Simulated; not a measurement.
Input of a run:

The input input.yaml:

```yaml
crystal:
  lattice:
    - [3.93597051, 0.0, 0.0]
    - [0.0, 3.93597051, 0.0]
    - [0.0, 0.0, 3.93597051]
  atoms:
    - { symbol: Rb, position: [0.0, 0.0, 0.0] }
    - { symbol: Cl, position: [0.5, 0.5, 0.5] }
kpoints:
  mp_grid: { grid: [7, 7, 7] }
scf:
  occupations: { method: gaussian, width: 0.02 }
hamiltonian:
  xc: pbe
  pseudopotentials: { kind: all_electron, lapw: { basis_error: 0.001 } }
output:
  forces: true
  stress: true
  eigenvalues: true
```

Potentials or basis: all-electron LAPW, scalar-relativistic.

The run is started by

```console
$ dft run input.yaml --threads 1 --pin off --max-ram 3072MiB --backend cpu --events-out ev --progress --plain --runs-dir out
```

Q: Predict the band gap on the k mesh.

A: 4.99 eV, indirect (least direct gap 5.06 eV).

Q: What does it give for the pressure?

A: 0.9 GPa.

Caveat: an odd mesh through Γ misses points on the zone boundary, where band edges often lie. PBE gaps usually lie below the measured ones, often by a third to a half.

Timing: the PBE single point behind this (2 atoms in its input) needed 3.9 s of wall time on one thread of Arm Neoverse V2, with a peak memory of 0.23 GiB. The host was shared, and the program was a development build.
